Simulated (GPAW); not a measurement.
# BaTiO3: relaxation of cell and atoms with PBEsol

Crystal: BaTiO3.

```
Ba Ti O
1.0
     2.82737    1.63238    2.31839
    -2.82737    1.63238    2.31839
     0.00000   -3.26476    2.31839
Ba Ti O
1 1 3
Direct
  0.00000 0.00000 0.00000
  0.48450 0.48450 0.48450
  0.50860 0.01750 0.50860
  0.01750 0.50860 0.50860
  0.50860 0.50860 0.01750
```

```
Program             : GPAW 26.7.0
Task                : relaxation of cell and atoms
Functional          : PBEsol
Potentials or basis : PAW data sets generated in the run's folder for this functional
Cutoff              : 800 eV
Basis               : pw
k mesh              : 4 × 4 × 4
Occupations         : fermi-dirac, width 0.05 eV
Spin                : no spin polarisation
Maxiter             : 150
Optimizer           : BFGS
Fmax                : 0.02 eV/Å
Max steps           : 60
Convergence         : density=1e-05 forces=0.0001
```

```json
{"Relaxed volume": "12.83 Å³/atom", "Relaxed cell": "a = 4.003 Å, b = 4.003 Å, c = 4.003 Å, α = 89.85°, β = 89.85°, γ = 89.85°", "Space group after relaxing (to 0.05 Å)": "R3m (No. 160)", "Energy gained by relaxing": "0.7 meV/atom", "Ionic steps": "5", "Pressure after relaxing": "-0.2 GPa", "Largest force after relaxing": "0.018 eV/Å", "Band gap on the k mesh": "2.29 eV, indirect (least direct gap 2.65 eV)"}
```

Forces on the atoms (eV/Å):
```
Ba   0.000  0.000 -0.006
Ti   0.000  0.000 -0.017
O   -0.014  0.008  0.008
O    0.014  0.008  0.008
O    0.000 -0.016  0.008
```

Step by step:
| step | energy change (eV) | largest force (eV/Å) | pressure (GPa) | volume (Å³) |
| --- | --- | --- | --- | --- |
| 1 | 0.0000 | 0.1401 | 0.30 | 64.20 |
| 2 | -0.0012 | 0.1225 | 0.12 | 64.21 |
| 3 | -0.0032 | 0.0563 | -0.39 | 64.24 |
| 4 | -0.0033 | 0.0436 | -0.37 | 64.22 |
| 5 | -0.0034 | 0.0178 | -0.20 | 64.15 |

Final structure:
```cif
data_structure
_symmetry_space_group_name_H-M 'P 1'
_symmetry_Int_Tables_number 1
_cell_length_a 4.0031
_cell_length_b 4.0031
_cell_length_c 4.0031
_cell_angle_alpha 89.854
_cell_angle_beta 89.854
_cell_angle_gamma 89.854
_cell_volume 64.15
loop_
_atom_site_label
_atom_site_type_symbol
_atom_site_fract_x
_atom_site_fract_y
_atom_site_fract_z
_atom_site_occupancy
Ba1 Ba 0.99767 0.99767 0.99767 1
Ti1 Ti 0.48599 0.48599 0.48599 1
O1 O 0.50985 0.01585 0.50985 1
O2 O 0.01585 0.50985 0.50985 1
O3 O 0.50985 0.50985 0.01585 1
```

Levels at points of the mesh, in eV from the valence-band top:
| k point | band 16 | band 17 | band 18 | band 19 | band 20 | band 21 | band 22 | band 23 | band 24 | band 25 |
| --- | --- | --- | --- | --- | --- | --- | --- | --- | --- | --- |
| (0.00, 0.00, 0.00) | -1.31 | -1.09 | -0.49 | -0.36 | -0.36 | 2.29 | 2.29 | 2.44 | 4.48 | 4.48 |
| (0.50, 0.00, 0.00) | -2.07 | -1.76 | -1.66 | -0.93 | -0.81 | 2.47 | 3.76 | 3.86 | 4.45 | 6.17 |
| (0.50, 0.50, 0.00) | -2.73 | -1.63 | -0.89 | -0.85 | -0.09 | 3.84 | 3.84 | 4.18 | 5.07 | 7.81 |
| (0.50, 0.50, 0.50) | -2.38 | -2.34 | -0.02 | -0.02 | 0.00 | 4.33 | 4.47 | 4.47 | 6.57 | 6.57 |

Wall time 2.5 min on 1 thread of Arm Neoverse V1 (shared host), peak memory 0.28 GiB.

Caveat: the k mesh is coarse; the real-space grid changes only in steps as the cell moves; spin-orbit coupling is left out, which moves the levels of the heavy elements. A k mesh can miss the band edges.
